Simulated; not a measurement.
## Na10SrSn12: ¹¹⁹Sn Mössbauer parameters

Cell: a measured structure from the Crystallography Open Database (COD), ions relaxed with PBE at fixed cell.

Space group I-43m (No. 217); a = 11.2176 Å.

| site | Wyckoff | site symmetry | x | y | z |
| --- | --- | --- | --- | --- | --- |
| Na1 | 12d | -4.. | 0.2500 | 0.5000 | 0.0000 |
| Na7 | 8c | .3m | 0.3070 | 0.3070 | 0.3070 |
| Sr | 2a | -43m | 0.0000 | 0.0000 | 0.0000 |
| Sn | 24g | ..m | 0.0924 | 0.0924 | 0.2822 |

One atom of each set is listed; the run and its k-mesh use a cell of 23 atoms with edges of 9.71, 9.71, 9.71 Å.

Method: Kohn–Sham DFT, PBE, plane waves and PAW, scalar-relativistic, 420 eV cutoff, Γ-centred 4×4×4 k-points, Fermi–Dirac smearing 0.05 eV.

Isomer shifts (against SnO₂) follow from the electron density at the nucleus, δ = α(ρ − ρ₀), with α = 0.099 mm s⁻¹ a₀³ and ρ₀ = 183191.44 a₀⁻³ from a line fitted to 8 measured compounds at this level of theory (rms miss 0.12 mm/s). ΔE_Q = ½eQV_zz(1 + η²/3)^½ with Q = -0.132 b for the 23.9 keV state.

Problem. Give the isomer shift and quadrupole splitting of each Sn site.

Solution. 

```tsv
site	atoms	first shell	ρ − ρ₀ (a₀⁻³)	δ (mm/s)	ΔE_Q (mm/s)	η
Sn	12	3 Sn at 2.93–3.01 Å, 5 Na at 3.19–3.54 Å, 1 Sr at 3.49 Å	23.5	2.32	0.72	0.64
```

The shift of Sn is in the range of covalently or intermetallically bonded tin.

Without spin–orbit coupling (the program notes it for Sn and Sr) the gradients can shift by some per cent, and by up to a factor of two, as the program warns.

The run behind this (23 atoms in its input) needed 5.1 min (wall time) on one thread of Arm Neoverse V2. Command: `dft run input.yaml --threads 1 --pin off --max-ram 3072MiB --backend cpu --events-out ev --progress --plain --runs-dir out`. The host was shared, and the program was a development build.
